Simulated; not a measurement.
# TiAs (P6_3/mmc): further runs

Aim: see how the results for TiAs move with the level of theory and the settings. Levels: PBE, BLYP, PBEsol. Tasks: single point, relaxation of cell and atoms.

Program: an electronic-structure code. These are calculated values, not measurements. Logs are shortened: lines on timing, memory, paths and dates and some standing lists are left out, and cuts for length are marked.

## 1. The crystal as given

The structure is hexagonal, space group P6_3/mmc (No. 194). Conventional cell: a = 3.680 Å, b = 3.680 Å, c = 6.024 Å, α = 90.00°, β = 90.00°, γ = 120.00°. As (site symmetry -6m2) has 6 Ti at 2.60 Å as nearest neighbours. Ti (site symmetry -3m) is surrounded by 6 As at 2.60 Å.

The cell is a database's computed one.

## 2. Single point, PBE

input.yaml

```yaml
crystal:
  lattice:
    - [3.6801875022, 0.0, 0.0]
    - [-1.8400937511, 3.1871358676, 0.0]
    - [0.0, 0.0, 6.02366704]
  atoms:
    - { symbol: As, position: [0.3333333333, 0.6666666667, 0.25] }
    - { symbol: As, position: [0.6666666667, 0.3333333333, 0.75] }
    - { symbol: Ti, position: [0.0, 0.0, 0.0] }
    - { symbol: Ti, position: [0.0, 0.0, 0.5] }
hamiltonian:
  xc: pbe
  pseudopotentials: { kind: paw }
kpoints:
  mp_grid: { grid: [8, 8, 5] }
scf:
  occupations: { method: gaussian, width: 0.014 }
output:
  forces: true
  stress: true
  eigenvalues: true
  write_density: true
  write_potential: true
  elf: true
  volumetric_format: npy
```

Potentials or basis: built-in PAW.

Started as:

```sh
> dft run input.yaml --threads 2 --pin off --max-ram 5632MiB --backend cpu --events-out ev --progress --plain --runs-dir out
```

Log:

```text
Warning: RAYON_NUM_THREADS=2 ignored (pool sized by the plan → 2); use --threads N
Engine: dft, x86_64-unknown-linux-gnu
Pseudopotentials: kind: paw
Pseudopotential: As, paw, valence charge 15, recommended cutoff 420 eV (normal), As.paw
Pseudopotential: Ti, paw, valence charge 12, recommended cutoff 420 eV (normal), Ti.paw
Functional definition: PBE
  parameter kappa = 0.804
  parameter beta = 0.06672455060314922
  exchange = pbe_x(kappa = kappa, mu = beta*pi^2/3)
  correlation = pbe_c(beta = beta)
Crystal: 4 atoms, lattice volume = 70.653 Å³
Basis set: ecut = 420 eV, 1389 PW (Γ), exchange–correlation on 50×50×90 points (8 copies of the dense FFT grid, shifted against one another)
Bands: 33, of which v1, the nominal top of the filled ones, is band 27 counted from 1 (26 counted from 0)
Symmetry: 24 space group operations
Space group: P63/mmc (ITA 194), of the structure as read, at distance tolerance 4.1e-5 Å
k-points: 30 of 320
Non-local potential: As, projectors of the file, l = 0: 2, l = 1: 2, l = 2: 3, l = 3: 1
Non-local potential: Ti, projectors of the file, l = 0: 3, l = 1: 2, l = 2: 3, l = 3: 1
PAW form: soft (Blöchl's): semilocal exchange-correlation on the pseudo side does not see the compensation charge
PAW one-centre angular grid: As, 590 points (default); XC on 64 Gauss nodes
PAW one-centre angular grid: Ti, 590 points (default); XC on 64 Gauss nodes
Initial density: superposition of atomic densities (neutral atoms: chi_scale 0, normalization atom), corrected by the library's trained network
Initial wavefunctions: pseudopotential atomic-orbital guess
Functional: x = pbe(κ = 0.804, μ = 0.2195149727645171), c = pbe(β = 0.06672455060314922)
SCF iter   1: F=—  HF=-14715.249873 eV  |F-HF|=—  |Δ(HF+E_count)|=         —  Δρ=2.10e-3  dr2=2.75e-3  ethr=1.77e-3  ⟨swp⟩=6.1  Hψ=3637  notcnv=0
preconditioner: auto → Kerker (q_TF=auto, 2.609 Å⁻¹)  [metal: Δε(μ)=0.003 eV  Ē_g=5.953 eV  σ=0.014 eV  W_gap=0.12  n_scr=22 (ndim 8)  ℏωp=18.7 eV  f_vac=0.000  D(μ)=12.74/eV (n_scr^D=232)]
SCF iter   2: F=—  HF=-14715.249318 eV  |F-HF|=—  |Δ(HF+E_count)|=   5.55e-4  Δρ=1.15e-3  dr2=9.11e-4  ethr=5.09e-6  ⟨swp⟩=2.7  Hψ=2088  notcnv=0  defer=40
SCF iter   3: F=—  HF=-14715.249407 eV  |F-HF|=—  |Δ(HF+E_count)|=   8.83e-5  Δρ=3.38e-4  dr2=1.17e-4  ethr=1.69e-6  ⟨swp⟩=2.0  Hψ=1719  notcnv=0  defer=40
SCF iter   4: F=—  HF=-14715.249345 eV  |F-HF|=—  |Δ(HF+E_count)|=   6.22e-5  Δρ=1.61e-4  dr2=2.75e-5  ethr=2.16e-7  ⟨swp⟩=2.0  Hψ=1680  notcnv=0  defer=40
SCF iter   5: F=—  HF=-14715.249353 eV  |F-HF|=—  |Δ(HF+E_count)|=   8.10e-6  Δρ=5.51e-5  dr2=1.61e-6  ethr=5.10e-8  ⟨swp⟩=2.0  Hψ=1219  notcnv=0  defer=40
SCF iter   6: F=-14715.249353 eV  HF=-14715.249353 eV  |F-HF|=1.93e-8  |Δ(HF+E_count)|=   3.98e-7  Δρ=9.87e-6  dr2=4.81e-8  ethr=1.85e-10  ⟨swp⟩=8.4  Hψ=6512  notcnv=0
SCF 1 converged in 6 iterations: F = -14715.249353 eV  dr2 = 4.81e-8
SCF converged after 6 iterations
Free energy (F): -14715.249353 eV
Harris-Foulkes:  -14715.249353 eV  (|F-HF|=1.93e-8)
Internal energy: -14715.248081 eV  (E = F + TS)
E sigma→0 (E₀):  -14715.248717 eV
Entropy (-TS):   -0.001272 eV (-0.318 meV/atom)
Fermi energy:    13.348639 eV
--- Per-component energies (eV) ---
  E_band       = -704.107661
  E_kinetic    = 754.807433
  E_local      = -4720.258564  (includes V_loc(G=0)·N_el)
  E_nonlocal   = -1324.490518
  E_hartree    = 2435.527606
  E_xc         = -356.148824
  E_vxc        = -406.335091  (∫ρ·V_xc dr)
  E_paw        = -5766.482751  (= ΣΔE_a)
  E_vpaw       = 121.117818  (= ΣTr[D̂ρ^β])
  E_aug_tail   = 0.000264  (compensation charges beyond the density's cutoff)
  E_ewald      = -5738.202728
  E_smearing   = -0.001272  (= −TS)
  E_closure    = 0.000000  (closes the sum)
  Σ components = -14715.249353   (vs F -14715.249353, Δ=0.00e0)
--- Forces (eV/Å), atoms counted from 1 ---
  atom   1  As    -0.00000000    -0.00000000     0.00000000
  atom   2  As    -0.00000000     0.00000000     0.00000000
  atom   3  Ti     0.00000000    -0.00000000    -0.00000000
  atom   4  Ti     0.00000000    -0.00000000     0.00000000
  max |Σ_I F_I| component: 6.94e-18 eV/Å
--- Stress (GPa, compression-positive) ---
        0.496815       0.000000       0.000000
        0.000000       0.496815       0.000000
        0.000000       0.000000       2.156155
  P = ⅓ Tr σ = 1.0499 GPa (10.499 kbar)
--- Band table (eV; the first three rows and the last of 30) ---
  k-point 0: bands = ["-44.0049", "-43.9768", "-22.0485", "-22.0485", "-22.0404", "-22.0404", "-22.0307", "-22.0307", "-22.0287", "-22.0275", "-22.0193", "-22.0193", "-20.3124", "-20.3124", "-20.2892", "-20.2823", "-20.2823", "-20.0124", "0.5182", "2.6148", "7.3539", "10.4494", "10.4494", "11.9735", "13.1257", "13.1257", "13.2673", "13.2673", "14.0970", "14.1402", "14.1402", "14.8407", "14.8407"]
  k-point 1: bands = ["-44.0022", "-43.9795", "-22.0482", "-22.0482", "-22.0424", "-22.0424", "-22.0286", "-22.0284", "-22.0284", "-22.0276", "-22.0198", "-22.0198", "-20.3096", "-20.3096", "-20.2852", "-20.2852", "-20.2633", "-20.0394", "0.6593", "2.3040", "7.8760", "10.5929", "10.5929", "11.7013", "12.5721", "12.5721", "13.2314", "13.2314", "13.8272", "14.2716", "14.2716", "15.3580", "15.3580"]
  k-point 2: bands = ["-43.9952", "-43.9866", "-22.0473", "-22.0473", "-22.0453", "-22.0453", "-22.0282", "-22.0278", "-22.0246", "-22.0246", "-22.0216", "-22.0216", "-20.3020", "-20.3020", "-20.2927", "-20.2927", "-20.1950", "-20.1094", "1.0642", "1.6668", "9.1184", "10.5916", "11.0162", "11.0162", "11.6957", "11.6957", "13.5265", "13.5265", "13.9341", "13.9341", "14.0024", "14.7821", "16.5066"]
  k-point 29: bands = ["-43.9904", "-43.9819", "-22.0524", "-22.0510", "-22.0460", "-22.0447", "-22.0245", "-22.0243", "-22.0223", "-22.0192", "-22.0178", "-22.0173", "-20.3617", "-20.3489", "-20.3384", "-20.3252", "-20.1689", "-20.0866", "2.6701", "2.6756", "8.4015", "8.5880", "9.5018", "10.0413", "10.6294", "10.6408", "13.4628", "13.5854", "14.2100", "14.5786", "14.7504", "14.9910", "15.2079"]
```

Wall time 4.8 s (2 threads of Intel Xeon at 2.50GHz (Skylake/Cascade Lake), shared host); peak memory 0.41 GiB.

Results:

* Free energy: -14715.2494 eV
* Pressure: 1.0 GPa
* Band gap on the k mesh: none (metal or under the smearing width)

## 3. Single point, PBE

Edit input.yaml of step 2 so:

```diff
@@ -16,3 +16,3 @@
 scf:
-  occupations: { method: gaussian, width: 0.014 }
+  occupations: { method: gaussian, width: 0.015 }
 output:
@@ -21,5 +21 @@
   eigenvalues: true
-  write_density: true
-  write_potential: true
-  elf: true
-  volumetric_format: npy
```

Potentials or basis: built-in PAW.

Started as:

```sh
> dft run input.yaml --threads 2 --pin off --max-ram 5632MiB --backend cpu --events-out ev --progress --plain --runs-dir out
```

It took 3.5 s on 2 threads of Intel Xeon at 2.50GHz (Skylake/Cascade Lake), shared host; peak memory 0.41 GiB.

It converged, with:

| Quantity | Value |
| --- | --- |
| Free energy | -14715.2494 eV |
| Pressure | 1.1 GPa |
| Band gap on the k mesh | none (metal or under the smearing width) |

Stress tensor (GPa, compression positive):
```
0.50 0.00 0.00
0.00 0.50 0.00
0.00 0.00 2.15
```

Levels at points of the mesh, in eV from the Fermi level:
| k point | band 23 | band 24 | band 25 | band 26 | band 27 | band 28 | band 29 | band 30 | band 31 | band 32 |
| --- | --- | --- | --- | --- | --- | --- | --- | --- | --- | --- |
| (0.00, 0.00, 0.00) | -2.90 | -1.38 | -0.22 | -0.22 | -0.08 | -0.08 | 0.75 | 0.79 | 0.79 | 1.49 |
| (0.00, -0.50, 0.00) | -3.53 | -3.06 | -2.93 | -1.54 | -1.46 | 0.56 | 1.01 | 1.05 | 1.28 | 1.54 |

## 4. Relaxation of cell and atoms, BLYP

Edit input.yaml of step 3 so:

```diff
@@ -11,3 +11,3 @@
 hamiltonian:
-  xc: pbe
+  xc: blyp
   pseudopotentials: { kind: paw }
@@ -16,3 +16,3 @@
 scf:
-  occupations: { method: gaussian, width: 0.015 }
+  occupations: { method: fermi_dirac, width: 0.05 }
 output:
@@ -21 +21,5 @@
   eigenvalues: true
+relax:
+  f_tol: 0.01
+  max_steps: 40
+  cell: { stress_tol: 0.05 }
```

Started as:

```sh
> dft run input.yaml --threads 2 --pin off --max-ram 5632MiB --backend cpu --events-out ev --progress --plain --runs-dir out
```

Run time: 20 s. Hardware: 2 threads of Intel Xeon at 2.50GHz (Skylake/Cascade Lake), shared host; peak memory 0.44 GiB.

It converged, with:

```yaml
Free_energy: -14748.7937 eV
Relaxed_volume: 18.71 Å³/atom
Relaxed_cell: a = 3.763 Å, b = 3.763 Å, c = 6.103 Å, α = 90.00°, β = 90.00°, γ = 120.00°
Space_group_after_relaxing_to_0.05_Å: P6_3/mmc (No. 194)
Energy_gained_by_relaxing: 20.6 meV/atom
Ionic_steps: 5
Pressure_after_relaxing: 0.0 GPa
Band_gap_on_the_k_mesh: none (metal or under the smearing width)
```

Step by step:
| step | energy change (eV) | largest force (eV/Å) | volume (Å³) |
| --- | --- | --- | --- |
| 1 | 0.0000 | 0.0000 | 70.65 |
| 2 | -0.0710 | 0.0000 | 76.11 |
| 3 | -0.0809 | 0.0000 | 74.96 |
| 4 | -0.0810 | 0.0000 | 74.85 |
| 5 | -0.0823 | 0.0000 | 74.85 |

Final structure:
```
As Ti
1.0
     3.76306    0.00000    0.00000
    -1.88153    3.25891    0.00000
     0.00000    0.00000    6.10316
As Ti
2 2
Direct
  0.33333 0.66667 0.25000
  0.66667 0.33333 0.75000
  0.00000 0.00000 0.00000
  0.00000 0.00000 0.50000
```

Levels at points of the mesh, in eV from the Fermi level:
```csv
k point,band 23,band 24,band 25,band 26,band 27,band 28,band 29,band 30,band 31,band 32
"(0.00, 0.00, 0.00)",-2.84,-1.26,-0.21,-0.21,-0.11,-0.11,0.56,0.56,0.61,1.32
"(0.00, -0.50, 0.00)",-3.33,-2.87,-2.83,-1.48,-1.37,0.55,0.83,0.87,1.05,1.34
```

Caveat: the plane-wave basis is chosen anew once the cell has moved, so the energies of steps on either side of that aren't comparable; the PAW data sets come from PBE, with cores solved anew for the run's functional, which leaves a small shift of forces and pressure.

## 5. Single point, PBE

Edit input.yaml of step 4 so:

```diff
@@ -11,3 +11,3 @@
 hamiltonian:
-  xc: blyp
+  xc: pbe
   pseudopotentials: { kind: paw }
@@ -16,3 +16,3 @@
 scf:
-  occupations: { method: fermi_dirac, width: 0.05 }
+  occupations: { method: gaussian, width: 0.012 }
 output:
@@ -21,5 +21,5 @@
   eigenvalues: true
-relax:
-  f_tol: 0.01
-  max_steps: 40
-  cell: { stress_tol: 0.05 }
+  write_density: true
+  write_potential: true
+  elf: true
+  volumetric_format: npy
```

Potentials or basis: built-in PAW.

Started as:

```sh
> dft run input.yaml --threads 2 --pin off --max-ram 5632MiB --backend cpu --events-out ev --progress --plain --runs-dir out
```

Log:

```text
Warning: RAYON_NUM_THREADS=2 ignored (pool sized by the plan → 2); use --threads N
Engine: dft, x86_64-unknown-linux-gnu
Pseudopotentials: kind: paw
Pseudopotential: As, paw, valence charge 15, recommended cutoff 420 eV (normal), As.paw
Pseudopotential: Ti, paw, valence charge 12, recommended cutoff 420 eV (normal), Ti.paw
Functional definition: PBE
  parameter kappa = 0.804
  parameter beta = 0.06672455060314922
  exchange = pbe_x(kappa = kappa, mu = beta*pi^2/3)
  correlation = pbe_c(beta = beta)
Crystal: 4 atoms, lattice volume = 70.653 Å³
Basis set: ecut = 420 eV, 1389 PW (Γ), exchange–correlation on 50×50×90 points (8 copies of the dense FFT grid, shifted against one another)
Bands: 33, of which v1, the nominal top of the filled ones, is band 27 counted from 1 (26 counted from 0)
Symmetry: 24 space group operations
Space group: P63/mmc (ITA 194), of the structure as read, at distance tolerance 4.1e-5 Å
k-points: 30 of 320
Non-local potential: As, projectors of the file, l = 0: 2, l = 1: 2, l = 2: 3, l = 3: 1
Non-local potential: Ti, projectors of the file, l = 0: 3, l = 1: 2, l = 2: 3, l = 3: 1
PAW form: soft (Blöchl's): semilocal exchange-correlation on the pseudo side does not see the compensation charge
PAW one-centre angular grid: As, 590 points (default); XC on 64 Gauss nodes
PAW one-centre angular grid: Ti, 590 points (default); XC on 64 Gauss nodes
Initial density: superposition of atomic densities (neutral atoms: chi_scale 0, normalization atom), corrected by the library's trained network
Initial wavefunctions: pseudopotential atomic-orbital guess
Functional: x = pbe(κ = 0.804, μ = 0.2195149727645171), c = pbe(β = 0.06672455060314922)
SCF iter   1: F=—  HF=-14715.249702 eV  |F-HF|=—  |Δ(HF+E_count)|=         —  Δρ=2.10e-3  dr2=2.73e-3  ethr=1.77e-3  ⟨swp⟩=6.1  Hψ=3635  notcnv=0
preconditioner: auto → Kerker (q_TF=auto, 2.609 Å⁻¹)  [metal: Δε(μ)=0.003 eV  Ē_g=5.953 eV  σ=0.012 eV  W_gap=0.14  n_scr=22 (ndim 8)  ℏωp=18.7 eV  f_vac=0.000  D(μ)=13.65/eV (n_scr^D=244)]
SCF iter   2: F=—  HF=-14715.249146 eV  |F-HF|=—  |Δ(HF+E_count)|=   5.56e-4  Δρ=1.15e-3  dr2=9.09e-4  ethr=5.06e-6  ⟨swp⟩=2.6  Hψ=2087  notcnv=0  defer=40
SCF iter   3: F=—  HF=-14715.249232 eV  |F-HF|=—  |Δ(HF+E_count)|=   8.62e-5  Δρ=3.37e-4  dr2=1.16e-4  ethr=1.68e-6  ⟨swp⟩=2.0  Hψ=1800  notcnv=0  defer=40
SCF iter   4: F=—  HF=-14715.249169 eV  |F-HF|=—  |Δ(HF+E_count)|=   6.32e-5  Δρ=1.61e-4  dr2=2.75e-5  ethr=2.15e-7  ⟨swp⟩=2.0  Hψ=1680  notcnv=0  defer=40
SCF iter   5: F=—  HF=-14715.249179 eV  |F-HF|=—  |Δ(HF+E_count)|=   9.85e-6  Δρ=5.47e-5  dr2=1.60e-6  ethr=5.09e-8  ⟨swp⟩=2.0  Hψ=1219  notcnv=0  defer=40
SCF iter   6: F=-14715.249179 eV  HF=-14715.249179 eV  |F-HF|=1.94e-8  |Δ(HF+E_count)|=   3.81e-7  Δρ=1.00e-5  dr2=4.94e-8  ethr=1.85e-10  ⟨swp⟩=8.3  Hψ=6482  notcnv=0
SCF 1 converged in 6 iterations: F = -14715.249179 eV  dr2 = 4.94e-8
SCF converged after 6 iterations
Free energy (F): -14715.249179 eV
Harris-Foulkes:  -14715.249179 eV  (|F-HF|=1.94e-8)
Internal energy: -14715.248181 eV  (E = F + TS)
E sigma→0 (E₀):  -14715.248680 eV
Entropy (-TS):   -0.000998 eV (-0.249 meV/atom)
Fermi energy:    13.348721 eV
--- Per-component energies (eV) ---
  E_band       = -704.115358
  E_kinetic    = 754.805233
  E_local      = -4720.248115  (includes V_loc(G=0)·N_el)
  E_nonlocal   = -1324.491952
  E_hartree    = 2435.519350
  E_xc         = -356.148525
  E_vxc        = -406.334694  (∫ρ·V_xc dr)
  E_paw        = -5766.481709  (= ΣΔE_a)
  E_vpaw       = 121.119458  (= ΣTr[D̂ρ^β])
  E_aug_tail   = 0.000264  (compensation charges beyond the density's cutoff)
  E_ewald      = -5738.202728
  E_smearing   = -0.000998  (= −TS)
  E_closure    = -0.000000  (closes the sum)
  Σ components = -14715.249179   (vs F -14715.249179, Δ=0.00e0)
--- Forces (eV/Å), atoms counted from 1 ---
  atom   1  As    -0.00000000    -0.00000000     0.00000000
  atom   2  As    -0.00000000     0.00000000     0.00000000
  atom   3  Ti    -0.00000000     0.00000000    -0.00000000
  atom   4  Ti     0.00000000     0.00000000     0.00000000
  max |Σ_I F_I| component: 4.63e-18 eV/Å
--- Stress (GPa, compression-positive) ---
        0.488966       0.000000       0.000000
        0.000000       0.488966       0.000000
        0.000000       0.000000       2.166377
  P = ⅓ Tr σ = 1.0481 GPa (10.481 kbar)
--- Band table (eV; the first three rows and the last of 30) ---
  k-point 0: bands = ["-44.0052", "-43.9771", "-22.0486", "-22.0486", "-22.0405", "-22.0405", "-22.0308", "-22.0308", "-22.0288", "-22.0276", "-22.0194", "-22.0194", "-20.3128", "-20.3128", "-20.2891", "-20.2827", "-20.2827", "-20.0124", "0.5181", "2.6148", "7.3539", "10.4493", "10.4493", "11.9735", "13.1256", "13.1256", "13.2670", "13.2670", "14.0970", "14.1401", "14.1401", "14.8406", "14.8406"]
  k-point 1: bands = ["-44.0025", "-43.9798", "-22.0483", "-22.0483", "-22.0425", "-22.0425", "-22.0287", "-22.0285", "-22.0285", "-22.0277", "-22.0200", "-22.0200", "-20.3099", "-20.3099", "-20.2856", "-20.2856", "-20.2632", "-20.0393", "0.6593", "2.3039", "7.8760", "10.5928", "10.5928", "11.7013", "12.5719", "12.5719", "13.2313", "13.2313", "13.8271", "14.2714", "14.2714", "15.3579", "15.3579"]
  k-point 2: bands = ["-43.9955", "-43.9868", "-22.0474", "-22.0474", "-22.0454", "-22.0454", "-22.0283", "-22.0280", "-22.0247", "-22.0247", "-22.0217", "-22.0217", "-20.3024", "-20.3024", "-20.2931", "-20.2931", "-20.1949", "-20.1094", "1.0641", "1.6667", "9.1184", "10.5916", "11.0161", "11.0161", "11.6955", "11.6955", "13.5264", "13.5264", "13.9339", "13.9339", "14.0023", "14.7821", "16.5065"]
  k-point 29: bands = ["-43.9906", "-43.9822", "-22.0526", "-22.0511", "-22.0461", "-22.0448", "-22.0246", "-22.0245", "-22.0224", "-22.0193", "-22.0179", "-22.0175", "-20.3620", "-20.3492", "-20.3388", "-20.3256", "-20.1688", "-20.0865", "2.6700", "2.6755", "8.4014", "8.5879", "9.5018", "10.0413", "10.6293", "10.6407", "13.4626", "13.5852", "14.2099", "14.5785", "14.7501", "14.9907", "15.2077"]
```

rho_z.tsv:

```text
# z_ang	rho[e/angstrom^3]
# format = dft-planar-average/11
# lattice	3.680187502	0.000000000	0.000000000
# lattice	-1.840093751	3.187135868	0.000000000
# lattice	0.000000000	0.000000000	6.023667040
# sites	4
# site	33	-0.000000000	2.124757245	1.505916760
# site	33	1.840093751	1.062378623	4.517750280
# site	22	0.000000000	0.000000000	0.000000000
# site	22	0.000000000	0.000000000	3.011833520
0.000000	9.935380e-1
0.133859	9.487198e-1
0.267719	8.225688e-1
0.401578	6.475231e-1
0.535437	4.801309e-1
0.669296	3.727618e-1
[... 37 lines left out ...]
5.755949	8.225688e-1
5.889808	9.487198e-1
```

v_z.tsv:

```text
# z_ang	v_es[eV]	v_tot[eV]
# format = dft-planar-average/11
# xc	pbe
# density_cutoff_ev	1680
# datasets	As=:simpson_from_first_knot:soft	Ti=:simpson_from_first_knot:soft
# lattice	3.680187502	0.000000000	0.000000000
# lattice	-1.840093751	3.187135868	0.000000000
# lattice	0.000000000	0.000000000	6.023667040
# sites	4
# site	33	-0.000000000	2.124757245	1.505916760
# site	33	1.840093751	1.062378623	4.517750280
# site	22	0.000000000	0.000000000	0.000000000
# site	22	0.000000000	0.000000000	3.011833520
0.000000	5.374093e0	-5.779399e0
0.133859	5.518341e0	-5.604020e0
0.267719	5.930699e0	-5.098698e0
0.401578	6.568417e0	-4.314036e0
0.535437	7.228779e0	-3.481784e0
0.669296	7.735899e0	-2.820618e0
[... 37 lines left out ...]
5.755949	5.930699e0	-5.098698e0
5.889808	5.518341e0	-5.604020e0
```

It took 4.6 s on 2 threads of Intel Xeon at 2.50GHz (Skylake/Cascade Lake), shared host; peak memory 0.42 GiB.

Results:

```
Free energy            : -14715.2492 eV
Pressure               : 1.0 GPa
Band gap on the k mesh : none (metal or under the smearing width)
```

Stress tensor (GPa, compression positive):
```
0.49 0.00 0.00
0.00 0.49 0.00
0.00 0.00 2.17
```

(Part 1 of 2 ends here.)
